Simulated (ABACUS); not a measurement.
## NiS in ABACUS: the effect of target pressure

Crystal: NiS.

```
Ni S
1.0
     3.42500    0.00000    0.00000
    -1.71250    2.96614    0.00000
     0.00000    0.00000    5.34000
Ni S
2 2
Cartesian
  0.0000 0.0000 2.6700
  0.0000 0.0000 0.0000
  1.7125 0.9887 4.0050
  0.0000 1.9774 1.3350
```

Alike in all runs:

- Program: ABACUS 3.10.1
- Task: relaxation of cell and atoms
- Functional: PBE
- Potentials or basis: PseudoDojo NC SR 0.4.1 PBE standard
- Cutoff: 1333 eV
- Density cutoff: 5333 eV
- Basis: plane waves
- k mesh: 6 × 6 × 4
- Occupations: fermi-dirac, width 0.05 eV
- Spin: collinear spin, ferromagnetic start
- Starting moments: [1.0, 1.0, 0.0, 0.0] μB

Each run relaxes the cell or the atoms first.

Question: One run gave: relaxed volume 12.54 Å³/atom. Which target pressure did it use?
A. 10 GPa
B. 5 GPa
C. 0 GPa
D. 20 GPa
E. 30 GPa

Answer: A.

```tsv
target pressure	relaxed volume (Å³/atom)
0 GPa	13.36
5 GPa	12.91
10 GPa	12.54
20 GPa	11.94
30 GPa	11.46
```

Caveats: the volume moved by over 15 % (some runs).

Timing: 5 timed runs behind this (PBE cell relaxation; inputs of 4 atoms) took 3.2 to 17 min of wall time each (median 5.8 min), on 4 MPI ranks of Intel Xeon Platinum 8488C (Sapphire Rapids). The hosts were shared with other jobs, which can slow a run.
